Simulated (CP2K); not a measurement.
The system is CsI.

```
Cs I
1.0
     5.52262    0.00000    0.00000
     2.76131    4.78273    0.00000
     2.76131    1.59424    4.50920
Cs I
1 1
Direct
  0.00000 0.00000 0.00000
  0.50000 0.50000 0.50000
```

The cell comes from a database or a generator and needn't be the stable form of this composition.

Base run:

| Quantity | Value |
| --- | --- |
| Program | CP2K 2026.2 |
| Functional | WC |
| Potentials or basis | POTENTIAL_UZH Cs GTH-PBE-q9, I GTH-PBE-q7; TZVP-MOLOPT-PBE-GTH basis |
| Density cutoff | 9184 eV |
| k mesh | 6 × 6 × 6 |
| Occupations | fermi-dirac, width 0.05 eV |
| Spin | no spin polarisation |

Its results: band gap on the k mesh 3.80 eV, direct; pressure -0.2 GPa.

**Question.** After a change of settings the same cell gave: band gap on the k mesh 3.89 eV, direct; pressure 0.3 GPa. Which change was it?
A. functional from WC to PBE
B. functional from WC to PBEsol
C. functional from WC to rev-vdW-DF2
D. functional from WC to LDA

**Answer.** A.

PBE binds less tightly than WC, so the same cell stands under more pressure.

Caveats: spin-orbit coupling is left out, which moves the levels of the heavy elements; the basis of atomic orbitals isn't converged, which shifts pressures, moduli and gaps; the potentials were made for another functional, which shifts forces and pressure (some runs).

Cost: 7 timed runs behind this (inputs of 2 atoms) needed 21 to 94 s of wall time each (median 29 s), on one thread of Arm Neoverse V1. Of these: LDA band structure, 21 s; PBEsol band structure, 24 s; PBE single point, 28 s; WC single point, 32 s; rev-vdW-DF2 single point, 42 s. Each time covers all that its run computed. The hosts were shared with other jobs, which can slow a run.
